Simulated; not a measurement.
Density of states of YAu

```yaml
crystal:
  lattice:
    - [3.55900, 0.00000, 0.00000]
    - [0.00000, 3.55900, 0.00000]
    - [0.00000, 0.00000, 3.55900]
  atoms:
    - { symbol: Y, position: [0.50000, 0.50000, 0.50000] }
    - { symbol: Au, position: [0.00000, 0.00000, 0.00000] }
```

The conventional cell has a = 3.559 Å, b = 3.559 Å, c = 3.559 Å, α = 90.00°, β = 90.00°, γ = 90.00°. Around Y (atom 1) lie 8 Au at 3.08 Å. Au (atom 2) is surrounded by 8 Y at 3.08 Å.

The cell is COD entry 1510318, as deposited and not checked against the literature; nothing was relaxed.

No spin–orbit coupling, which matters for the heavy atoms here.

Method: DFT, PBE, all-electron LAPW, scalar-relativistic.

The runs use a Γ-centred 10×10×10 k mesh, Fermi–Dirac smearing of 0.05 eV, basis error target 1 meV/atom, no spin polarisation.

States per eV and cell, averaged over 0.4 eV, from -7.4 to 3.6 eV, with energies (bin centres) from the Fermi level; empty bins are left out. The partial columns, the largest 5 alone, are projections on Löwdin-orthogonalised atomic shells (those that the program's projection atoms carry: the occupied ones and, for some elements, an empty d or f shell; other empty shells have no column), summed over atoms of an element. Weights on diffuse s and p shells depend on that basis and aren't pure angular character.

```json
{"E (eV)": "-7.3", "total": "0.08", "Au 5d": "0.00", "Y 4d": "0.00", "Au 6s": "0.03", "Y 5s": "0.04", "Y 4p": "0.00"}
{"E (eV)": "-6.9", "total": "0.18", "Au 5d": "0.00", "Y 4d": "0.00", "Au 6s": "0.07", "Y 5s": "0.08", "Y 4p": "0.00"}
{"E (eV)": "-6.5", "total": "0.28", "Au 5d": "0.01", "Y 4d": "0.01", "Au 6s": "0.12", "Y 5s": "0.12", "Y 4p": "0.01"}
{"E (eV)": "-6.1", "total": "0.49", "Au 5d": "0.08", "Y 4d": "0.03", "Au 6s": "0.20", "Y 5s": "0.16", "Y 4p": "0.01"}
{"E (eV)": "-5.7", "total": "2.65", "Au 5d": "1.44", "Y 4d": "0.40", "Au 6s": "0.55", "Y 5s": "0.21", "Y 4p": "0.03"}
{"E (eV)": "-5.3", "total": "5.88", "Au 5d": "4.84", "Y 4d": "0.56", "Au 6s": "0.24", "Y 5s": "0.19", "Y 4p": "0.02"}
{"E (eV)": "-4.9", "total": "8.31", "Au 5d": "7.60", "Y 4d": "0.53", "Au 6s": "0.09", "Y 5s": "0.03", "Y 4p": "0.03"}
{"E (eV)": "-4.5", "total": "6.91", "Au 5d": "6.35", "Y 4d": "0.28", "Au 6s": "0.18", "Y 5s": "0.05", "Y 4p": "0.02"}
{"E (eV)": "-4.1", "total": "1.93", "Au 5d": "1.53", "Y 4d": "0.13", "Au 6s": "0.17", "Y 5s": "0.07", "Y 4p": "0.01"}
{"E (eV)": "-3.7", "total": "1.13", "Au 5d": "0.70", "Y 4d": "0.13", "Au 6s": "0.20", "Y 5s": "0.08", "Y 4p": "0.01"}
{"E (eV)": "-3.3", "total": "1.25", "Au 5d": "0.54", "Y 4d": "0.25", "Au 6s": "0.37", "Y 5s": "0.07", "Y 4p": "0.01"}
{"E (eV)": "-2.9", "total": "0.84", "Au 5d": "0.31", "Y 4d": "0.25", "Au 6s": "0.25", "Y 5s": "0.02", "Y 4p": "0.00"}
{"E (eV)": "-2.5", "total": "0.19", "Au 5d": "0.03", "Y 4d": "0.08", "Au 6s": "0.04", "Y 5s": "0.03", "Y 4p": "0.00"}
{"E (eV)": "-2.1", "total": "0.19", "Au 5d": "0.03", "Y 4d": "0.07", "Au 6s": "0.02", "Y 5s": "0.06", "Y 4p": "0.00"}
{"E (eV)": "-1.7", "total": "0.36", "Au 5d": "0.04", "Y 4d": "0.17", "Au 6s": "0.03", "Y 5s": "0.10", "Y 4p": "0.00"}
{"E (eV)": "-1.3", "total": "0.83", "Au 5d": "0.06", "Y 4d": "0.49", "Au 6s": "0.03", "Y 5s": "0.17", "Y 4p": "0.01"}
{"E (eV)": "-0.9", "total": "1.33", "Au 5d": "0.11", "Y 4d": "0.80", "Au 6s": "0.04", "Y 5s": "0.25", "Y 4p": "0.01"}
{"E (eV)": "-0.5", "total": "1.40", "Au 5d": "0.12", "Y 4d": "0.79", "Au 6s": "0.04", "Y 5s": "0.26", "Y 4p": "0.01"}
{"E (eV)": "-0.1", "total": "1.11", "Au 5d": "0.09", "Y 4d": "0.70", "Au 6s": "0.04", "Y 5s": "0.11", "Y 4p": "0.00"}
{"E (eV)": "0.3", "total": "1.65", "Au 5d": "0.10", "Y 4d": "1.21", "Au 6s": "0.03", "Y 5s": "0.03", "Y 4p": "0.00"}
{"E (eV)": "0.7", "total": "3.03", "Au 5d": "0.22", "Y 4d": "2.45", "Au 6s": "0.05", "Y 5s": "0.01", "Y 4p": "0.01"}
{"E (eV)": "1.1", "total": "0.53", "Au 5d": "0.02", "Y 4d": "0.43", "Au 6s": "0.03", "Y 5s": "0.00", "Y 4p": "0.00"}
{"E (eV)": "1.5", "total": "2.48", "Au 5d": "0.09", "Y 4d": "2.07", "Au 6s": "0.06", "Y 5s": "0.10", "Y 4p": "0.00"}
{"E (eV)": "1.9", "total": "1.62", "Au 5d": "0.06", "Y 4d": "1.36", "Au 6s": "0.05", "Y 5s": "0.07", "Y 4p": "0.00"}
{"E (eV)": "2.3", "total": "1.94", "Au 5d": "0.06", "Y 4d": "1.52", "Au 6s": "0.07", "Y 5s": "0.13", "Y 4p": "0.00"}
{"E (eV)": "2.7", "total": "1.32", "Au 5d": "0.05", "Y 4d": "0.93", "Au 6s": "0.09", "Y 5s": "0.10", "Y 4p": "0.00"}
{"E (eV)": "3.1", "total": "1.25", "Au 5d": "0.06", "Y 4d": "0.87", "Au 6s": "0.04", "Y 5s": "0.12", "Y 4p": "0.00"}
{"E (eV)": "3.5", "total": "1.98", "Au 5d": "0.10", "Y 4d": "1.55", "Au 6s": "0.03", "Y 5s": "0.10", "Y 4p": "0.00"}
```

(1) Which of the resolved shells contributes most within 0.3 eV of the Fermi level?

(2) Where is the centre of the filled Au 5d states between -14 eV and the top of the filled states?

Answers

(1) Y 4d, with 67 % of all states there; Au 5d follows with 8 %.

(2) -4.70 eV from the Fermi level.

Cost: the run behind this (2 atoms in its input) took 33 s on one thread (processor not recorded). Command: `dft run input.yaml --threads 1 --pin off --max-ram 2048MiB --backend cpu --events-out ev --progress --plain --runs-dir out`. The program was a development build.
